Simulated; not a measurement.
Structures of BeTe: which is lowest?

Plane-wave DFT with scalar-relativistic PAW potentials, cutoff 420 eV, Γ-centred meshes chosen by cell and gap, Gaussian smearing with energies taken to zero width. Every cell was relaxed (cell and atoms) in a run of its own, within the symmetry of its start. Functional: PBE+D3(BJ).

Relaxed structures (starts from databases or built by putting these elements on another compound's sites):
A. F-43m, 2 atoms in the computed cell, a = 5.581 Å; sites (symmetry × multiplicity) Be -43m × 4, Te -43m × 4; start: database
B. P6_3mc, 4 atoms in the computed cell, a = 3.930 Å, c = 6.496 Å; sites (symmetry × multiplicity) Be 3m. × 2, Te 3m. × 2; start: database

Problem. Rank them by energy. Could pressure change the order?

Solution.
| structure | group | E − E(lowest) (meV/atom) | V (Å³/atom) | gap on mesh (eV) |
| --- | --- | --- | --- | --- |
| A | F-43m | 0.0 | 21.73 | 1.92 |
| B | P6_3mc | 5.1 | 21.72 | 2.19 |

A is lowest, 5 meV/atom under B. The two lowest differ in volume by under 3 %, too little for a first-order estimate of what pressure does to that pair (other pairs aren't weighed here); with rigid cells even 3 % in favour of the higher one would need about 1 GPa. Other structures may lie lower than all of these, and vibrations aren't counted.

Spin-orbit coupling is left out, which matters for the bands of heavy elements. An odd mesh misses points on the zone edge, so a gap read on it can be too wide.

Of two timed runs behind this (PBE+D3(BJ) cell relaxation; inputs of 2 to 4 atoms), the shorter needed 8.8 s of wall time and the longer 28 s, on one thread of Arm Neoverse V2 or Intel Xeon Platinum 8375C (Ice Lake). Launch command: `dft run input.yaml --threads 1 --pin off --max-ram 2560MiB --backend cpu --events-out ev --progress --plain --runs-dir out`. The hosts were shared, so the times are rough. The program was a development build.
